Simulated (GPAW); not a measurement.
The system is SrB6.

```
CELL_PARAMETERS angstrom
4.19000 0.00000 0.00000
0.00000 4.19000 0.00000
0.00000 0.00000 4.19000
ATOMIC_POSITIONS crystal
Sr 0.00000 0.00000 0.00000
B 0.50000 0.79300 0.50000
B 0.50000 0.20700 0.50000
B 0.79300 0.50000 0.50000
B 0.20700 0.50000 0.50000
B 0.50000 0.50000 0.79300
B 0.50000 0.50000 0.20700
```

* Program: GPAW 26.7.0
* Task: single point
* Functional: PBE
* Potentials or basis: GPAW PAW data sets (gpaw-data 1.2.1)
* Cutoff: 800 eV
* Basis: pw
* k mesh: 6 × 6 × 6
* Occupations: fermi-dirac, width 0.05 eV
* Spin: no spin polarisation

On this cell: pressure 2.2 GPa; largest force 0.951 eV/Å; band gap on the k mesh 0.19 eV, direct.

The same run follows on a disturbed copy (atoms moved at random, drawn with an rms of 0.05 Å):

```
Sr B
1.0
     4.19000    0.00000    0.00000
     0.00000    4.19000    0.00000
     0.00000    0.00000    4.19000
Sr B
1 6
Cartesian
  -0.0245 -0.0149 0.0365
  2.1850 3.3407 2.0868
  2.1324 0.8926 2.1196
  3.3128 2.0775 2.0820
  0.9068 2.0867 2.1103
  2.1217 2.1085 3.3155
  2.1245 2.1235 0.8404
```

Q: What does the disturbed cell give?

A: The energy moves by +22.2 meV/atom; pressure 3.2 GPa; largest force 2.839 eV/Å; band gap on the k mesh 0.21 eV, direct.

Forces in eV/Å, atoms in the order of the input:
```
Sr   0.248  0.077 -0.111
B   -1.058  0.888  0.143
B   -0.106 -1.720 -0.619
B    2.818  0.315  0.127
B   -1.492  0.364 -0.485
B   -0.087  0.291  1.077
B   -0.323 -0.216 -0.132
```

Stress tensor (GPa, compression positive):
```
 4.60 -0.76  0.60
-0.76  3.08  1.08
 0.60  1.08  1.87
```

A k mesh can miss the band edges.

Of two timed runs behind this (PBE single point; inputs of 7 atoms), the shorter took 39 s of wall time and the longer 3.4 min, on one thread of Arm Neoverse V2. The hosts were shared with other jobs.
